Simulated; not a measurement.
**MgO2 (R-3m), clamped-ion strain scan**

All numbers below come from DFT LDA, scalar-relativistic, plane waves, PAW. Settings: plane waves to 420 eV, k-mesh 12×12×12 (Γ-centred), Fermi–Dirac smearing 0.02 eV. No spin polarisation. Energies are free energies at this smearing, counted from the undisturbed cell; pressure is positive in compression.

The undisturbed cell (as given, not relaxed at this level; it stands at -10.1 GPa, and it needn't be the usual structure):

```
Mg O
1.0
     1.60476    0.92651    3.49398
    -1.60476    0.92651    3.49398
     0.00000   -1.85302    3.49398
Mg O
1 2
Direct
  0.00000 0.00000 0.00000
  0.42879 0.42879 0.42879
  0.57121 0.57121 0.57121
```

The cell is strained by ε times the Voigt pattern (1, -1, 0, 0, 0, 0) (xx, yy, zz, yz, xz, xy; engineering shear) with fractional coordinates fixed. At -10 GPa the given cell is far from its own equilibrium, so these figures belong to a strongly strained crystal.

```
      ε  ΔE (meV/atom) stress summed along the pattern (GPa, tension positive) pressure (GPa)
-0.0600           33.4                                                   -18.46            -9.0
-0.0450           18.6                                                   -13.65            -9.5
-0.0300            8.2                                                    -8.98            -9.8
-0.0150            2.0                                                    -4.44           -10.1
 0.0000            0.0                                                     0.00           -10.1
 0.0150            2.0                                                     4.35           -10.1
 0.0300            8.0                                                     8.63            -9.8
 0.0450           17.8                                                    12.85            -9.5
 0.0525           24.2                                                    14.94            -9.2
 0.0600           31.6                                                    17.02            -8.9
```

Cost: 10 runs of about 1.8 core-minutes in all, on Arm Neoverse V1 (shared hosts).